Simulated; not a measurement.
Forms of GeP3: one energy to predict

Method: DFT PBE, scalar-relativistic, plane waves, PAW. Settings: cutoff 420 eV, Γ-centred meshes spaced at most about 0.3 Å⁻¹, and about 0.25 Å⁻¹ or finer for metals (2π included), Gaussian smearing. No spin polarisation.

These are static total energies at zero pressure. Rows are sorted by volume; energies count from the lowest form computed. Coordination counts P atoms around Ge (those within 1.25 times the shortest such distance or 1.15 times the sum of covalent radii; a plus sign parts nearer from farther groups; the shortest distance is added where it is long for a bond). The table shows 5 of 22 forms computed.

| row | form | source | atoms | coordination | V (Å³/atom) | gap on mesh (eV) | ΔE (meV/atom) |
| --- | --- | --- | --- | --- | --- | --- | --- |
| 1 | BiF3 (D0_3) type, Fm-3m | invented | 4 | Ge 8+6 from 2.7 Å | 15.4 | 0 | 611 |
| 2 | Cu3Au (L1_2) type, Pm-3m | invented | 4 | Ge 12 from 2.8 Å | 16.0 | 0 | ? |
| 3 | A15 type, Pm-3n | invented | 8 | Ge 12 from 2.8 Å | 16.2 | 0 | 748 |
| 4 | R-3m | COD | 8 | Ge 3+3 | 18.4 | 0 | 0 |
| 5 | P6_3/mmc | invented | 8 | Ge 9 | 20.9 | 0 | 668 |

The cell of row 2:

```
CELL_PARAMETERS angstrom
3.99975 0.00000 0.00000
0.00000 3.99975 0.00000
0.00000 0.00000 3.99975
ATOMIC_POSITIONS crystal
Ge 0.00000 0.00000 0.00000
P 0.50000 0.00000 0.50000
P 0.00000 0.50000 0.50000
P 0.50000 0.50000 0.00000
```

Problem. How far above the lowest form does the open row lie?

Solution. 0.71 eV/atom, which puts it above row 5 and below row 3. Counting P atoms around Ge, row 2 has Ge 12 from 2.8 Å and the lowest form (row 4) has Ge 3+3. The lowest form (row 4) holds P–P units of three or more atoms (shortest 2.23 Å); in row 2 the shortest P–P distance is 2.83 Å.

The lowest form is a structure that the Crystallography Open Database (COD) lists.

Weakly bound directions are ill-defined at this level, which has no dispersion term (P6_3/mmc), and this can change margins and order among such cells. In Fm-3m, Pm-3m an odd number of electrons in the primitive cell allows no gap without spin; a larger cell or a magnetic state could open one. Cells relaxed within their symmetry can be saddle points. Some types were kept out of the candidates beforehand, so the set may lack a known form.

The Cu3Au-type form pays 0.71 eV/atom chiefly because close packing suits neither element. Phosphorus, with five valence electrons, favours three directional bonds and a lone pair. The R-3m form, a puckered layered structure related to grey arsenic, largely meets that preference, and its shortest P–P distance of 2.23 Å is that of a normal single bond. At 2.83 Å in row 2, such localised pair bonds are lost, and the many longer contacts don't make up for them.

Coordination number alone doesn't rank the unfavourable forms: rows 2 and 3 both have twelve P atoms around Ge yet differ in energy, and row 5, with nine, lies above row 1 with its 8+6. The zero gap of the R-3m form agrees with the known metallic character of bulk GeP3; germanium brings one electron fewer than phosphorus, and contacts between the layers probably broaden the bands further. Rows 1 to 3 are denser than R-3m, so compression would narrow their energy disadvantage, but these energies alone don't establish a transition.
